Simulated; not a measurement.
Set up this calculation, as the native input.

```yaml
Task: band structure
Functional: LDA
Potentials_or_basis: built-in PAW
Cutoff: "420 eV (not typed: the program's choice for these potentials)"
k_mesh: 8 × 8 × 4
Occupations: fermi-dirac, width 0.05 eV
Spin: collinear spin, ferromagnetic start
Starting_moments: "[0.0, 4.0, 4.0, 0.0, 0.0] μB"
Path: "[[\"G\", \"M\", \"K\", \"G\", \"A\", \"L\", \"H\", \"A\"], [\"L\", \"M\"], [\"K\", \"H\"]]"
Points_for_each_segment_of_the_path: 14
```

SrMn2P2:

```
CELL_PARAMETERS angstrom
3.85173 0.00000 0.00000
-1.92586 3.33569 0.00000
0.00000 0.00000 7.12575
ATOMIC_POSITIONS crystal
Sr 0.00000 0.00000 0.00000
Mn 0.33333 0.66667 0.61223
Mn 0.66667 0.33333 0.38777
P 0.33333 0.66667 0.29406
P 0.66667 0.33333 0.70594
```

The cell is a database's computed one.

These files were run (other wordings do the same):

input.yaml

```yaml
crystal:
  lattice:
    - [3.8517263772, 0.0, 0.0]
    - [-1.9258631886, 3.3356928911, 0.0]
    - [0.0, 0.0, 7.125747]
  atoms:
    - { symbol: Sr, position: [0.0, 0.0, 0.0] }
    - { symbol: Mn, position: [0.3333333333, 0.6666666667, 0.612226], spin: 4.0 }
    - { symbol: Mn, position: [0.6666666667, 0.3333333333, 0.387774], spin: 4.0 }
    - { symbol: P, position: [0.3333333333, 0.6666666667, 0.294059] }
    - { symbol: P, position: [0.6666666667, 0.3333333333, 0.705941] }
hamiltonian:
  xc: lda
  pseudopotentials: { kind: paw }
magnetization:
  spin_polarized: true
kpoints:
  mp_grid: { grid: [8, 8, 4] }
  band_path:
    path:
      - [[0.0, 0.0, 0.0], [0.5, 0.0, 0.0], [0.3333333333, 0.3333333333, 0.0], [0.0, 0.0, 0.0], [0.0, 0.0, 0.5], [0.5, 0.0, 0.5], [0.3333333333, 0.3333333333, 0.5], [0.0, 0.0, 0.5]]
      - [[0.5, 0.0, 0.5], [0.5, 0.0, 0.0]]
      - [[0.3333333333, 0.3333333333, 0.0], [0.3333333333, 0.3333333333, 0.5]]
    npoints: 14
scf:
  occupations: { method: fermi_dirac, width: 0.05 }
  n_extra_bands: 12
output:
  forces: true
  stress: true
  eigenvalues: true
  fatbands: true
  write_density: true
  write_potential: true
  elf: true
  volumetric_format: npy
```

Potentials or basis: built-in PAW.

Run with:

```console
$ dft run input.yaml --threads 2 --pin off --max-ram 5632MiB --backend cpu --events-out ev --progress --plain --runs-dir out
```

It gave:

| Quantity | Value |
| --- | --- |
| Pressure | -8.8 GPa |
| Largest force | 0.617 eV/Å |
| Band gap on the k mesh | none (metal or under the smearing width) |
| Net moment | 3.63 μB per cell |
| Absolute moment | 4.08 μB per cell |
| Site moments | Sr -0.00; Mn +1.74; P -0.07 μB |

Caveat: only a ferromagnetic start was run, and an antiferromagnetic order may lie lower in energy; the PAW data sets come from PBE, with cores solved anew for the run's functional, which leaves a small shift of forces and pressure.

Run time: 26 s on 2 threads of Intel(R) Xeon(R) Platinum 8259CL CPU @ 2.50GHz (Skylake/Cascade Lake), on a shared host, peak memory 0.67 GiB.
